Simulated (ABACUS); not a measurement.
**TlF under changes of volume**

One of the cells (21.633 Å³/atom); the others are scaled copies at fixed shape and fractional positions:

```
Tl F
1.0
     0.00000    2.74750    3.04000
     2.59000    0.00000    3.04000
     2.59000    2.74750    0.00000
Tl F
1 1
Direct
  0.00000 0.00000 0.00000
  0.50000 0.50000 0.50000
```

| Quantity | Value |
| --- | --- |
| Program | ABACUS 3.10.1 |
| Functional | PBE |
| Potentials or basis | PseudoDojo NC SR 0.4.1 PBE standard |
| Cutoff | 1143 eV |
| Density cutoff | 4572 eV |
| Basis | plane waves |
| k mesh | 8 × 8 × 8 |
| Occupations | fermi-dirac, width 0.05 eV |
| Spin | no spin polarisation |

```csv
volume (Å³/atom),energy over the lowest point (meV/atom),pressure (GPa),gap on the mesh (eV)
20.335,62.67,7.0,1.71
20.767,45.46,5.8,1.80
21.200,?,?,?
21.633,20.04,3.7,1.95
22.065,11.20,2.8,2.02
22.498,4.60,2.0,2.09
22.931,0.00,1.3,2.16
```

Problem. What does the run at 21.200 Å³/atom give?

Solution. Energy over the lowest point 31.36 meV/atom; pressure 4.7 GPa; gap on the mesh 1.88 eV.

Worked out: A Birch-Murnaghan fit of order 3 (a polynomial in V^(-2/3)) to the other rows has no minimum within the range. It gives 31.35 meV/atom at 21.200 Å³/atom, against the run's 31.36, and -dE/dV = 4.7 GPa, against 4.7. A straight line through the other rows of the gap, of slope 3.71 eV per unit of ln V (its deformation potential), gives 1.87 eV, against the run's 1.88.

Energies are extrapolated to zero smearing.

Caveats: spin-orbit coupling is left out, which as a rule narrows the gap of such compounds by several tenths of an eV.

A mesh can miss the band edges.

Run times: 7 timed runs behind this (PBE equation of state; inputs of 2 atoms) took 19 to 20 s of wall time each (median 20 s), on 4 MPI ranks of Intel Xeon Platinum 8375C (Ice Lake). Launch command: `OMP_NUM_THREADS=1 mpirun -np 4 abacus > log`. The hosts were shared, so the times are rough.
